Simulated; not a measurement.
## BiAsO₄: which input changes reach the field gradients?

Cell: a structure deposited in the COD, taken as it stands.

Space group P2_1/c (No. 14); a = 6.7320, b = 7.1590, c = 8.3017 Å, β = 126.78°.

| site | Wyckoff | site symmetry | x | y | z |
| --- | --- | --- | --- | --- | --- |
| Bi | 4e | 1 | 0.8025 | 0.1337 | 0.7184 |
| As | 4e | 1 | 0.3135 | 0.1625 | 0.7011 |
| O9 | 4e | 1 | 0.1661 | 0.0011 | 0.7382 |
| O13 | 4e | 1 | 0.1321 | 0.3536 | 0.6130 |
| O17 | 4e | 1 | 0.3587 | 0.1025 | 0.5269 |
| O21 | 4e | 1 | 0.6109 | 0.2074 | 0.8910 |

One atom of each set is listed.

Reference run. Computed with an electronic-structure code: DFT, PBE, plane waves and PAW, scalar-relativistic, 420 eV cutoff, Γ-centred 4×3×4 k-points, Fermi–Dirac smearing 0.02 eV.

It gives V_zz (10²¹ V/m²) O9 12.66 (η 0.41), As 5.38 (η 0.95), Bi 3.41 (η 0.65), among others. Each of these runs changes the input as listed (caps on SCF iterations aside):

A. scf.algorithm: not typed → density_mixing; scf.occupations.width: 0.02 → not typed; scf.occupations.method: fermi_dirac → tetrahedron
B. hamiltonian.xc: pbe → rpbe

(1) How does each run end, and how far do the gradients move?

## Answers

(1) 

```json
{"run": "A", "O9 V_zz (η)": "12.66 (0.41)", "As V_zz (η)": "5.38 (0.95)", "Bi V_zz (η)": "3.41 (0.65)", "largest change of a gradient tensor, all atoms": "0.00", "note": "converged"}
{"run": "B", "O9 V_zz (η)": "12.76 (0.41)", "As V_zz (η)": "5.44 (0.95)", "Bi V_zz (η)": "3.50 (0.70)", "largest change of a gradient tensor, all atoms": "0.15", "note": "converged"}
```

Run B moves them most, on Bi (V_zz from 3.41 to 3.50).

On the reference run: The calculated pressure of 8 GPa (PBE) comes partly from the unrelaxed atoms: it is 4.5 GPa once they are relaxed in the same cell. The largest force is 1.0 eV/Å, so the atoms aren't at the calculated equilibrium and relaxing them would move these values. Spin–orbit coupling is left out, which by the program's warning shifts gradients at and beside heavy atoms such as Bi by some per cent, and by up to a factor of two.

Time and hardware: 4 timed runs behind this (inputs of 24 atoms) took 58 s to 5.3 min of wall time each, on one thread of Arm Neoverse V2. Launch command: `dft run input.yaml --threads 1 --pin off --max-ram 3072MiB --backend cpu --events-out ev --progress --plain --runs-dir out`. The hosts were shared, so the times are rough. The program was a development build.
